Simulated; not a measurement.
## Na2Se, a database entry at a rescaled volume

```xyz
3
Lattice="0.0000 3.4024 3.4024 3.4024 0.0000 3.4024 3.4024 3.4024 0.0000" Properties=species:S:1:pos:R:3 pbc="T T T"
Se    0.0000    0.0000    0.0000
Na    1.7012    1.7012    1.7012
Na    5.1035    5.1035    5.1035
```

Method: PBE, no spin polarisation; PAW, plane waves to 420 eV, 7×7×7 Γ-centred mesh, fermi-dirac occupations (width 0.1 eV), atoms fixed.

Which orbitals make up the band edges?

Within 0.7 eV of the edges, the states project mainly on Se p (96 %) below the gap and on Na s (64 %) and Se s (21 %) above it.

Is there a gap, and of what kind?

The gap is 2.07 eV, direct at the points sampled. A semilocal functional usually gives too small a gap.

Describe some of the short contacts.

Se–Na at 2.95 Å: least valence density 0.09 e/Å³ and ELF 0.03 there, a closed-shell (ionic or weak) contact. Na–Na at 3.40 Å: least valence density 0.03 e/Å³ and ELF 0.05 there, so no covalent bond. Both are smooth PAW fields, read partly inside the augmentation spheres.

What does the stress say?

The pressure is 0.5 GPa (compression positive), so with the atoms held at these fractions the cell is close to zero pressure.

Give the Bader charges.

Bader charges in e: Na +0.80, Se -1.61. In the mean Na gives up most and Se takes most.

Origin: a database entry at a rescaled volume.

The run behind this (3 atoms in its input) took 30 s on one thread (processor not recorded). The program was a development build.
